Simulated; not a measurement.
A relaxation computed with an electronic-structure code, from input to last step.

```yaml
crystal:
  lattice:
    - [3.7798490125, -4.0525945398, 0.0]
    - [3.7798490125, 4.0525945398, 0.0]
    - [0.0, 0.0, 3.9929529853]
  atoms:
    - { symbol: Ga, position: [0.7142395824, 0.2857604176, 0.5] }
    - { symbol: Ga, position: [0.2857604176, 0.7142395824, 0.5] }
    - { symbol: Ga, position: [0.0, 0.0, 0.0] }
    - { symbol: Pt, position: [0.0, 0.5, 0.0] }
    - { symbol: Pt, position: [0.5, 0.0, 0.0] }
    - { symbol: Pt, position: [0.5, 0.5, 0.0] }
    - { symbol: Pt, position: [0.2090216499, 0.2090216499, 0.5] }
    - { symbol: Pt, position: [0.7909783501, 0.7909783501, 0.5] }
basis:
  ecutwfc: 420
kpoints:
  mp_grid: { grid: [6, 6, 10] }
hamiltonian:
  xc: pbe
scf:
  occupations: { method: gaussian, width: 0.1 }
output:
  forces: true
  stress: true
  eigenvalues: true
  write_density: true
  write_potential: true
  elf: true
  volumetric_format: npy
relax:
  adjacent_minimum: "off"
  f_tol: 0.005
  max_steps: 80
  cell: { stress_tol: 0.05 }
```

```bash
dft run input.yaml --threads 2 --pin off --max-ram 5120MiB --backend cpu --events-out ev --progress --plain --runs-dir out
```

Computed with DFT PBE, scalar-relativistic, plane waves, PAW.

Of 5 frames 4 are shown, positions in Å and forces in eV/Å; the SCF threshold varies from step to step. Steps run on the plane waves of an earlier cell, with a Pulay correction in the pressure. The basis is chosen afresh for the last frame, the zero of the energies, and at times for earlier ones too; energy and pressure step there, also at an unchanged geometry.

```xyz
8
Lattice="3.7798 -4.0526 0.0000 3.7798 4.0526 0.0000 0.0000 0.0000 3.9930" Properties=species:S:1:pos:R:3:forces:R:3 pbc="T T T" step=1 free_energy_over_end_meV_per_atom=0.22 pressure_GPa=0.02
Ga    3.7798   -1.7365    1.9965    0.0000    0.0114    0.0000
Ga    3.7798    1.7365    1.9965    0.0000   -0.0114    0.0000
Ga    0.0000    0.0000    0.0000    0.0000    0.0000    0.0000
Pt    1.8899    2.0263    0.0000    0.0000    0.0000    0.0000
Pt    1.8899   -2.0263    0.0000    0.0000    0.0000    0.0000
Pt    3.7798    0.0000    0.0000    0.0000    0.0000    0.0000
Pt    1.5801    0.0000    1.9965   -0.0918    0.0000    0.0000
Pt    5.9796    0.0000    1.9965    0.0918    0.0000    0.0000
8
Lattice="3.7789 -4.0509 0.0000 3.7789 4.0509 0.0000 0.0000 0.0000 4.0030" Properties=species:S:1:pos:R:3:forces:R:3 pbc="T T T" step=2 free_energy_over_end_meV_per_atom=0.04 pressure_GPa=-0.25
Ga    3.7789   -1.7279    2.0015    0.0000    0.0096    0.0000
Ga    3.7789    1.7279    2.0015    0.0000   -0.0096    0.0000
Ga    0.0000    0.0000    0.0000    0.0000    0.0000    0.0000
Pt    1.8894    2.0254    0.0000    0.0000    0.0000    0.0000
Pt    1.8894   -2.0254    0.0000    0.0000    0.0000    0.0000
Pt    3.7789    0.0000    0.0000    0.0000    0.0000    0.0000
Pt    1.5643    0.0000    2.0015   -0.0037    0.0000    0.0000
Pt    5.9934    0.0000    2.0015    0.0037    0.0000    0.0000
8
Lattice="3.7775 -4.0452 0.0000 3.7775 4.0452 0.0000 0.0000 0.0000 4.0016" Properties=species:S:1:pos:R:3:forces:R:3 pbc="T T T" step=3 free_energy_over_end_meV_per_atom=0.01 pressure_GPa=0.18
Ga    3.7775   -1.7235    2.0008    0.0000   -0.0021    0.0000
Ga    3.7775    1.7235    2.0008    0.0000    0.0021    0.0000
Ga    0.0000    0.0000    0.0000    0.0000    0.0000    0.0000
Pt    1.8888    2.0226    0.0000    0.0000    0.0000    0.0000
Pt    1.8888   -2.0226    0.0000    0.0000    0.0000    0.0000
Pt    3.7775    0.0000    0.0000    0.0000    0.0000    0.0000
Pt    1.5616    0.0000    2.0008    0.0091    0.0000    0.0000
Pt    5.9934    0.0000    2.0008   -0.0091    0.0000    0.0000
8
Lattice="3.7794 -4.0461 0.0000 3.7794 4.0461 0.0000 0.0000 0.0000 4.0021" Properties=species:S:1:pos:R:3:forces:R:3 pbc="T T T" step=5 free_energy_over_end_meV_per_atom=0.00 pressure_GPa=0.01
Ga    3.7794   -1.7244    2.0011    0.0000   -0.0001    0.0000
Ga    3.7794    1.7244    2.0011    0.0000    0.0001    0.0000
Ga    0.0000    0.0000    0.0000    0.0000    0.0000    0.0000
Pt    1.8897    2.0230    0.0000    0.0000    0.0000    0.0000
Pt    1.8897   -2.0230    0.0000    0.0000    0.0000    0.0000
Pt    3.7794    0.0000    0.0000    0.0000    0.0000    0.0000
Pt    1.5633    0.0000    2.0011    0.0012    0.0000    0.0000
Pt    5.9955    0.0000    2.0011   -0.0012    0.0000    0.0000
```

It took 2.2 min on 2 threads of Arm Neoverse V1, with other jobs on the host, peak memory 0.81 GiB.

Spin–orbit coupling is left out, which can shift energies with elements as heavy as these.